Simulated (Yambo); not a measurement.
Input of a Yambo 5.3.0 run:

The input g0w00.in:

```
gw0
dyson
el_el_corr
rim_cut
HF_and_locXC
ppa
em1d
RandQpts= 1000000
RandGvec= 50 RL
EXXRLvcs= 88 Ry
VXCRLvcs= 88 Ry
Chimod= "HARTREE"
% BndsRnXp
 1 | 160 |
%
NGsBlkXp= 6 Ry
% LongDrXp
 1 | 1 | 1 |
%
PPAPntXp= 27.21138 eV
% GbndRnge
 1 | 160 |
%
GTermKind= "BG"
DysSolver= "n"
ExtendOut
% QPkrange
 1 | 1 | 9 | 12 |
 7 | 7 | 9 | 12 |
%
```

Contents of scf.in:

```
&CONTROL
  calculation = 'scf'
  prefix = 'pwscf'
  outdir = './tmp'
  pseudo_dir = './pseudo'
/
&SYSTEM
  ibrav = 0
  nat = 2
  ntyp = 2
  ecutwfc = 88
  nbnd = 16
  occupations = 'smearing'
  smearing = 'fd'
  degauss = 0.00367493
  force_symmorphic = .true.
/
&ELECTRONS
  conv_thr = 4d-10
  electron_maxstep = 120
  mixing_beta = 0.5
/
ATOMIC_SPECIES
Se    78.9710 Se.upf
Be     9.0122 Be.upf
CELL_PARAMETERS angstrom
   0.0000000000    2.5007390434    2.5007390434
   2.5007390434    0.0000000000    2.5007390434
   2.5007390434    2.5007390434    0.0000000000
ATOMIC_POSITIONS crystal
Se     0.7500000000    0.7500000000    0.7500000000
Be     0.0000000000    0.0000000000    0.0000000000
K_POINTS automatic
10 10 10 0 0 0
```

The input nscf.in:

```
&CONTROL
  calculation = 'nscf'
  prefix = 'pwscf'
  outdir = './tmp'
  pseudo_dir = './pseudo'
/
&SYSTEM
  ibrav = 0
  nat = 2
  ntyp = 2
  ecutwfc = 88
  nbnd = 160
  occupations = 'fixed'
  force_symmorphic = .true.
/
&ELECTRONS
  conv_thr = 1d-08
  diago_full_acc = .true.
  diago_thr_init = 1d-06
/
ATOMIC_SPECIES
Se    78.9710 Se.upf
Be     9.0122 Be.upf
CELL_PARAMETERS angstrom
   0.0000000000    2.5007390434    2.5007390434
   2.5007390434    0.0000000000    2.5007390434
   2.5007390434    2.5007390434    0.0000000000
ATOMIC_POSITIONS crystal
Se     0.7500000000    0.7500000000    0.7500000000
Be     0.0000000000    0.0000000000    0.0000000000
K_POINTS automatic
4 4 4 0 0 0
```

Potentials or basis: PseudoDojo 0.4.1 SR PBEsol standard.

Run with:

```sh
$ OMP_NUM_THREADS=1 pw.x -in scf.in > scf.out
$ OMP_NUM_THREADS=1 pw.x -in nscf.in > nscf.out
$ cd tmp/pwscf.save; p2y; mv SAVE ../..; cd ../..
$ OMP_NUM_THREADS=1 yambo
$ OMP_NUM_THREADS=1 yambo -F g0w00.in -J g0w00 -C g0w00_out
```

Task: What does it give for the quasiparticle gap?

Result: 4.10 eV.

Task: Estimate the least direct quasiparticle gap.

Result: 6.65 eV.

Task: Predict the band gap of the same states before the correction.

Result: 2.29 eV.

Task: Predict the band gap on the k mesh, mean-field level.

Result: 2.29 eV, indirect (least direct gap 4.86 eV).

Task: Estimate the quasiparticle gap at Γ.

Result: 6.65 eV.

Quasiparticle terms (eV):
```tsv
k point	band	Kohn-Sham level	Vxc	Σx	Σc	Z	result
(0.000, 0.000, 0.000)	9	0.00	-14.46	-18.12	1.70	0.81	-1.60
(0.000, 0.000, 0.000)	10	0.00	-14.46	-18.12	1.69	0.81	-1.60
(0.000, 0.000, 0.000)	11	4.86	-12.60	-7.92	-4.44	0.82	5.06
(0.000, 0.000, 0.000)	12	4.98	-10.88	-6.01	-4.39	0.82	5.37
(0.000, -0.500, -0.500)	9	-2.98	-12.84	-17.19	2.32	0.80	-4.61
(0.000, -0.500, -0.500)	10	-2.98	-12.84	-17.19	2.32	0.80	-4.61
(0.000, -0.500, -0.500)	11	2.29	-9.65	-5.51	-3.88	0.83	2.51
(0.000, -0.500, -0.500)	12	4.09	-10.30	-5.77	-4.12	0.82	4.42
```

Caveat: the k mesh is coarse (spacing up to 0.54 Å⁻¹), so the values aren't converged; the potentials hold a filled d shell without the s and p states of that shell, which can shift GW gaps by tenths of an eV, either way; this version prints the column dSc/dw multiplied by 27.2; the terminator is approximate in this version, by hundredths of an eV. A k mesh can miss the band edges.

Cost: the Yambo run behind this (2 atoms in its input) needed 2.4 min on one thread of Arm Neoverse V2. The host was shared, so the time is rough. The ground-state run before it isn't counted.
